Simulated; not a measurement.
## CsPbBr3 with Sr replacing Cs: Gradients around a point defect

Defect: Sr replacing Cs, cell charge +1, 20 atoms; a supercell of CsPbBr3 (cubic perovskite type, Pm-3m) built from an entry of the Crystallography Open Database (COD), with all atoms left at the host's positions.

Space group Im-3m (No. 229); a = 11.7400 Å.

| site | Wyckoff | site symmetry | x | y | z |
| --- | --- | --- | --- | --- | --- |
| Sr | 2a | m-3m | 0.0000 | 0.0000 | 0.0000 |
| Cs | 6b | 4/mm.m | 0.0000 | 0.0000 | 0.5000 |
| Pb | 8c | .-3m | 0.2500 | 0.2500 | 0.2500 |
| Br | 24h | m.m2 | 0.0000 | 0.2500 | 0.2500 |

One atom of each set is listed; the run and its k-mesh use a cell of 20 atoms with edges of 10.17, 10.17, 10.17 Å.

Level of theory: DFT, PBE, plane waves and PAW, scalar-relativistic, 420 eV cutoff, Γ-centred 2×2×2 k-points, Fermi–Dirac smearing 0.01 eV, cell charge +1.

C_Q = eQV_zz/h, which is 24.18 MHz for Q = 1 b and V_zz = 10²¹ V/m²; η = (V_xx − V_yy)/V_zz.

Moments used: Q(87Sr) = 305.0 mb; Q(79Br) = 308.7 mb; Q(133Cs) = -3.430 mb. A dash for C_Q marks nuclei without such a moment.

The last gradient column comes from a run on the pure host: its own cell of 5 atoms at the same lattice, PBE, 6×6×6 k-points, atoms as given. Small differences can come from the two k-meshes.

Q: What gradients do the nuclei at and around the defect feel?

A: The run is not spin-polarised.

| site | atoms alike | distance (Å) | to the next image (Å) | V_zz (10²¹ V/m²) | η | C_Q (MHz) | V_zz (η) in the pure host |
| --- | --- | --- | --- | --- | --- | --- | --- |
| Sr | 1 | 0.00 | 10.17 | 0.00 | – | 0 | Cs 0.00 |
| Br | 12 | 4.15 | 7.19 | 17.06 | 0.44 | 127 | 20.4 (0.00) |
| Pb | 4 | 5.08 | 5.08 | -0.009 | 0.00 | – | 0.00 |
| Cs | 3 | 5.87 | 5.87 | <0.005 | – | ≈0 | 0.00 |

Against the pure host, among the host's own atoms, the gradient tensor moves most on Br at 4.15 Å, by 5.43 along its most changed direction (V_zz from 20.4 to 17.06); on Cs, the farthest listed (5.87 Å), it moves by 0.00.

The impurity has 12 Br at 4.15 Å.

The defect repeats with the cell of 20 atoms, so it feels its images. Pb and Cs lie about as near to a second image as to the first, so V_zz and η there (zeros too) aren't those beside a lone defect. This high-symmetry form of CsPbBr3 is unstable when cold, to tilts of the octahedra. The symmetry of the cell holds that distortion back, wholly or in part, and it would change the field gradients, the more the larger the distortion. A uniform background compensates the cell's charge. Without spin–orbit coupling the gradients at and beside Pb can be off by some per cent, at some sites by more. The neighbours have not yet relaxed around the defect (largest force 0.28 eV/Å), so a real crystal will differ.

Cost: of two timed runs behind this (inputs of 5 to 20 atoms), the shorter took 26 s of wall time and the longer 32 s, on one thread of Arm Neoverse N1 or Arm Neoverse V2. Launch command: `dft run input.yaml --threads 1 --pin off --max-ram 3072MiB --backend cpu --events-out ev --progress --plain --runs-dir out`. The machines were shared, so the times are rough. The program was a development build.
